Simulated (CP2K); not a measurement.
**LaSb under changes of volume**

One of the cells (34.170 Å³/atom); the others are scaled copies at fixed shape and fractional positions:

```
La Sb
1.0
     4.58912    0.00000    0.00000
     2.29456    3.97430    0.00000
     2.29456    1.32477    3.74700
La Sb
1 1
Cartesian
  0.0000 0.0000 0.0000
  4.5891 2.6495 1.8735
```

```yaml
Program: CP2K 2026.2
Functional: PBEsol
Potentials_or_basis: GTH_POTENTIALS La GTH-PBE-q11; POTENTIAL_UZH Sb GTH-PBE-q5; TZVP-MOLOPT-SR-GTH, TZVP-MOLOPT-PBE-GTH basis
Density_cutoff: 6123 eV
k_mesh: 7 × 7 × 7
Occupations: fermi-dirac, width 0.0259 eV
Spin: no spin polarisation
```

| volume (Å³/atom) | energy over the lowest point (meV/atom) | pressure (GPa) |
| --- | --- | --- |
| 32.120 | 28.62 | 4.3 |
| 32.803 | 13.35 | 2.9 |
| 33.487 | 3.98 | 1.5 |
| 34.170 | 0.00 | 0.3 |
| 34.853 | 0.98 | -0.8 |
| 35.537 | ? | ? |
| 36.220 | 16.08 | -2.7 |

Question: What does the run at 35.537 Å³/atom give?

Answer: Energy over the lowest point 6.49 meV/atom; pressure -1.8 GPa.

Worked out: A Birch-Murnaghan fit of order 3 (a polynomial in V^(-2/3)) to the other rows has its minimum at 34.37 Å³/atom with B0 = V·E''(V) = 57 GPa and B' = 3.5. It gives 6.47 meV/atom at 35.537 Å³/atom, against the run's 6.49, and -dE/dV = -1.8 GPa, against -1.8.

Energies are extrapolated to zero smearing.

Caveats: the potentials were made for another functional, which shifts forces and pressure; the basis of atomic orbitals isn't converged, which shifts pressures, moduli and gaps.

Timing: 7 timed runs behind this (PBEsol single point; inputs of 2 atoms) needed 98 s to 2.8 min of wall time each (median 1.9 min), on one thread of Intel Xeon Platinum 8375C (Ice Lake). Launch command: `OMP_NUM_THREADS=1 cp2k.psmp -i lasb_eos.inp -o lasb_eos.out`. The hosts were shared, so the times are rough.
